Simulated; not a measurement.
Runs of the program on InSe. The structure is trigonal, space group R3m (No. 160). The conventional cell has a = 4.000 Å, b = 4.000 Å, c = 25.320 Å, α = 90.00°, β = 90.00°, γ = 120.00°. Around In (site symmetry 3m) lie 3 Se at 2.63 Å and 1 In at 2.82 Å. In (site symmetry 3m) has 3 Se at 2.64 Å and 1 In at 2.82 Å as nearest neighbours. Se (site symmetry 3m) has 3 In at 2.63 Å as nearest neighbours. Se (site symmetry 3m) is surrounded by 3 In at 2.64 Å.

| task | level | potentials or basis | spin | cutoff (eV) | smearing | basis error allowed | gap on the mesh (eV) | pressure (GPa) | V0 of scaled cells (Å³/atom) | B0 (GPa) | largest force (eV/Å) |
| --- | --- | --- | --- | --- | --- | --- | --- | --- | --- | --- | --- |
| equation of state | r2SCAN | all-electron LAPW, scalar-relativistic | off | - | fermi-dirac 0.05 eV | 0.002 eV/atom | - | - | 29.84 | (a) | - |
| equation of state | PBEsol | all-electron LAPW, scalar-relativistic | off | - | fermi-dirac 0.05 eV | 0.002 eV/atom | - | - | 29.34 | 50 | - |
| band structure | revPBE-LDA | all-electron LAPW, scalar-relativistic | off | 273 | fixed | 0.001 eV/atom | 0.59 | (b) | - | - | 0.52 |
| band structure | LDA | all-electron LAPW, scalar-relativistic | off | 251 | fermi-dirac 0.05 eV | 0.002 eV/atom | 0.22 | -1.5 | - | - | 0.24 |
| density of states | r2SCAN | all-electron LAPW, Dirac moment of small components | collinear, ferromagnetic start | 251 | fermi-dirac 0.1 eV | 0.002 eV/atom | 0.88 | 1.1 | - | - | 0.24 |

Alike in all rows: cell as given; k mesh 8 × 8 × 8.

Q: Fill in the values left out.

A: (a) 51; (b) 8.7.

Caveats: spin-orbit coupling is left out, which moves the levels of the heavy elements (some runs); the cell was scaled at fixed shape and fractional positions, which overstates the stiffness of a crystal with free parameters, most of all of layers and chains (some runs).

A k mesh can miss the band edges, and the runs leave out spin-orbit coupling on In, Se.

Not every run made on this cell is shown here.

Run times: 5 timed runs behind this (inputs of 4 atoms) needed 82 s to 8.6 min of wall time each (median 3.9 min), on 2 threads of various AMD EPYC, Arm Neoverse and Intel Xeon processors. For example: LDA band structure, 82 s; revPBE-LDA band structure, 87 s; PBEsol equation of state, 7.9 min; r2SCAN equation of state, 8.6 min. The times give a sense of scale, and aren't a controlled comparison. The hosts were shared, so the times are rough. The program was a development build.
